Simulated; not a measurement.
A first try at a comparison of functionals at one structure of BiTe, space group Fm-3m, using the Python package of the program (0.2.0).

`xc_bite.py`
```python
# -*- coding: utf-8 -*-
"""Functional comparison for BiTe (totals differ with the potentials too)."""

import warnings

import dft as az
from ase import Atoms

warnings.simplefilter("ignore", az.DeckWarning)

atoms = Atoms(
    ["Bi", "Te"],
    scaled_positions=[
        (0.0, 0.0, 0.0),
        (0.5, 0.5, 0.5),
    ],
    cell=[
        (0.0, 3.235, 3.235),
        (3.235, 0.0, 3.235),
        (3.235, 3.235, 0.0),
    ],
    pbc=True,
)
structure = az.Crystal.from_ase(atoms)

base = structure.calculation()
base = base.basis(470)
base = base.kpoints(7)
base = base.occupations("fermi_dirac")
base = base.scf(conv_thr=100)
base = base.stress()
base = base.band_table()

rows = []
for value in ["rpbe", "pbesol", "lda", "revpbe", "r2scan"]:
    report = base.functional(value).run(threads=1).report
    rows.append((value, report["free_energy_ev"] / len(report["lattice"]["sites"]), report["n_iterations"], sum(report["stress_gpa"][i][i] for i in range(3)) / 3, report["gap_by_band_count_ev"], report["n_kpoints"]))

print("  functional   F/atom (eV)    iterations       P (GPa)  gap by band count (eV)      k-points")
for row in rows:
    print(f"{str(row[0]):>12s}  {row[1]:12.5f}  {row[2]:12d}  {row[3]:12.3f}  {row[4]:22.3f}  {row[5]:12d}")
```

```console
$ python xc_bite.py
Traceback (most recent call last):
  File "xc_bite.py", line 30, in <module>
    base = base.scf(conv_thr=100)
TypeError: ScfStep.scf() got an unexpected keyword argument 'conv_thr'
$ echo $?
1
```

Find the fault and give the corrected script.

The fault: the step has no keyword conv_thr; its name for that setting is tolerance, and without it the default holds. Mended:

```diff
--- before
+++ after
@@ -29,3 +29,2 @@
 base = base.occupations("fermi_dirac")
-base = base.scf(conv_thr=100)
 base = base.stress()
```

After the fix:

Output of `python xc_bite.py`:
```text
  functional   F/atom (eV)    iterations       P (GPa)  gap by band count (eV)      k-points
        rpbe   -9700.53069             6         2.240                  -3.245            20
      pbesol   -9571.83481             6        -1.556                  -3.242            20
         lda   -9456.59450             7        -2.668                  -3.304            20
      revpbe   -9697.01905             6         1.866                  -3.246            20
      r2scan   -9702.99805             6         0.147                  -3.359            20
```

Notes:
- The cutoff lies under the one recommended for these potentials in some of the runs.
- Under the recommended cutoff a pressure can be off by several GPa, even in sign.
- For a metal this k-point mesh is coarse: on a finer one energies can move by several to tens of meV an atom and pressures by half a GPa or more, differences at one mesh by less.
- A gap by band count of zero or less means overlapping bands, a metal, and at an odd count of electrons it is no gap at all.
- Pressure is positive in compression.
- The structure is a deposited one; some such entries were measured under pressure or heat, so a shift against it needn't be the functional's error alone.
- Gaps and levels are Kohn-Sham values on a finite set of k-points, without spin-orbit coupling.
- Total energies of different functionals can't be compared; pressures, moments and gaps at this one structure can.
- The script silences the warnings on its input, which a real study should read.
- Cost: about 12 core-seconds.

(A comment or docstring line of the script was reworded after the run, the code is as it ran; lines on the test bed's own set-up are left out of the output.)
